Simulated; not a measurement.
Space group P4_2/mnm (No. 136). a = 4.996 Å, b = 4.996 Å, c = 2.878 Å, α = 90.00°, β = 90.00°, γ = 90.00°
| atom | site | symmetry | x | y | z |
| --- | --- | --- | --- | --- | --- |
| Ta | 2b | m.mm | 0.0000 | 0.0000 | 0.5000 |
| O | 4f | m.2m | 0.7138 | 0.2862 | 0.5000 |

Equation of state of this TaO2 structure (not necessarily the ground state), with shape and atoms relaxed at each volume where symmetry leaves them free. It has no gap at any of these volumes. Computed with DFT PBE, scalar-relativistic, plane waves, PAW.

Plane waves to 420 eV, a k mesh through Γ of 8×8×12 on the computed 6-atom cell and Gaussian smearing (0.10 eV); no spin polarisation.

```csv
V (Å³/atom),E − E(largest V) (meV/atom),P (GPa)
10.534,92.74,43.03
10.893,11.89,29.51
11.253,-41.00,18.02
11.612,-70.11,8.27
11.971,-79.07,0.00
12.330,-70.94,-7.01
12.689,-48.39,-12.90
13.168,0.00,-19.25
```

Task: Fit a third-order Birch–Murnaghan equation to E(V).

Result: V0 = 11.97 Å³/atom, B0 = 252 GPa, B0' = 4.6.

Spin-orbit coupling is left out, which matters for the bands of heavy elements.

Wall times with 6 atoms in the input, where recorded: PBE fixed-volume relaxation (6 runs), 57 to 70 s each on one thread of Arm Neoverse V1; PBE cell relaxation, 1.7 min on one thread of Intel Xeon at 2.7 GHz. The times give a sense of scale, and aren't a controlled comparison. The hosts were shared, and the program was a development build.
